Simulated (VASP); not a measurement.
Write the native input for VASP 6.6.1 that does the following.

| Item | Value |
| --- | --- |
| Task | relaxation of cell and atoms |
| Functional | BLYP |
| Potentials or basis | VASP PAW PBE potentials, release 64 (Pb_d, Ti_sv, O) |
| Cutoff | 600 eV |
| k mesh | 7 × 7 × 7 |
| Occupations | fermi-dirac, width 0.05 eV |
| Spin | no spin polarisation |
| Further INCAR settings | ALGO = Normal; EDIFF = 1e-06; IBRION = 2; EDIFFG = -0.01; NSW = 60; ISIF = 3 |

The structure of TiPbO3 lies in POSCAR:

```
TiPbO3
1.0
    3.9690490000      0.0000000000      0.0000000000
    0.0000000000      3.9690490000      0.0000000000
    0.0000000000      0.0000000000      3.9690490000
Pb Ti O
1 1 3
Direct
    0.0000000000      0.0000000000      0.0000000000
    0.5000000000      0.5000000000      0.5000000000
    0.0000000000      0.5000000000      0.5000000000
    0.5000000000      0.5000000000      0.0000000000
    0.5000000000      0.0000000000      0.5000000000
```

Measurements of this composition are mostly on another form, of space group No. 99.

These files were run (other wordings do the same):

INCAR

```
SYSTEM = TiPbO3
AGGAC = 1.0
AGGAX = 1.0
ALDAC = 0.0
ALDAX = 1.0
ALGO = Normal
EDIFF = 1E-6
EDIFFG = -0.01
ENCUT = 600
GGA = B5
IBRION = 2
ISIF = 3
ISMEAR = -1
LASPH = .True.
LCHARG = .False.
LREAL = .False.
LWAVE = .False.
NELM = 100
NSW = 60
PREC = Accurate
SIGMA = 0.05
```

KPOINTS

```
k-points
0
Gamma
  7 7 7
  0 0 0
```

Potentials or basis: VASP PAW PBE potentials, release 64 (Pb_d, Ti_sv, O).

Command:

```bash
$ cat potpaw_PBE.64/Pb_d/POTCAR potpaw_PBE.64/Ti_sv/POTCAR potpaw_PBE.64/O/POTCAR > POTCAR
$ mpirun -np 1 vasp_std > vasp.out
```

Results of the run:

The relaxed volume is 12.92 Å³/atom. The relaxed cell is a = 4.012 Å, b = 4.012 Å, c = 4.012 Å, α = 90.00°, β = 90.00°, γ = 90.00°, the space group after relaxing (to 0.05 Å) is Pm-3m (No. 221) and the energy gained by relaxing is 7.0 meV/atom. The ionic steps are 3. The pressure after relaxing is -0.1 GPa and the band gap on the k mesh is 1.86 eV, indirect (least direct gap 1.87 eV).

Caveat: the PAW data sets were made with another functional, which shifts forces and pressure a little; spin-orbit coupling is left out, which as a rule narrows the gap of such compounds by several tenths of an eV; an odd mesh through Γ misses points on the zone boundary, where band edges often lie.

It took 110 s on 1 thread of Intel(R) Xeon(R) Platinum 8488C (Sapphire Rapids) (shared host), peak memory 0.2 GiB.
